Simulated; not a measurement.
Structure: HgF (started from an entry of an open crystallographic database), at its r2SCAN+rVV10 minimum. The symmetry is I4/mmm (No. 139, tetragonal); conventional cell a = 3.593 Å, c = 11.015 Å, 17.77 Å³ an atom. Hg is surrounded by 1 F at 2.16 Å and 1 Hg at 2.53 Å; F is surrounded by 1 Hg at 2.16 Å.

The questions ask for values computed with an electronic-structure code on this geometry. No magnetic order and no zero-point or thermal motion.

Given (10×10×10 mesh): With PBE the valence top lies at P and the conduction bottom at M, 1.36 eV higher; the smallest vertical gap, at M, is 2.55 eV.

Problem. How does the gap change from PBE to LDA (10×10×10)?

Solution. With LDA the valence top lies at R and the conduction bottom at M, 1.31 eV higher; the smallest vertical gap, at M, is 2.48 eV. The gap differs by -0.05 eV from PBE's.

Problem. What does PBE+SOC give for the gap (10×10×10 mesh)?

Solution. The PBE+SOC gap is indirect, 1.37 eV (P to M), below the direct gap of 2.61 eV at M. The gap differs by +0.01 eV from PBE's.

Problem. What does r2SCAN give for the gap (10×10×10 mesh)?

Solution. The r2SCAN gap is indirect, 1.58 eV (P to M), below the direct gap of 2.89 eV at M. The gap differs by +0.22 eV from PBE's.

Only the levels marked +SOC include spin-orbit coupling.

Cost: 6 timed runs behind this (inputs of 4 atoms) needed 3.1 to 59 s of wall time each (median 13 s), on 2 threads (processor not recorded). Among them: LDA single point, 3.1 s; PBE band structure, 4.1 s; r2SCAN single point, 7.3 s; r2SCAN+rVV10 relaxation, 59 s. The times give a sense of scale, and aren't a controlled comparison. The program was a development build.
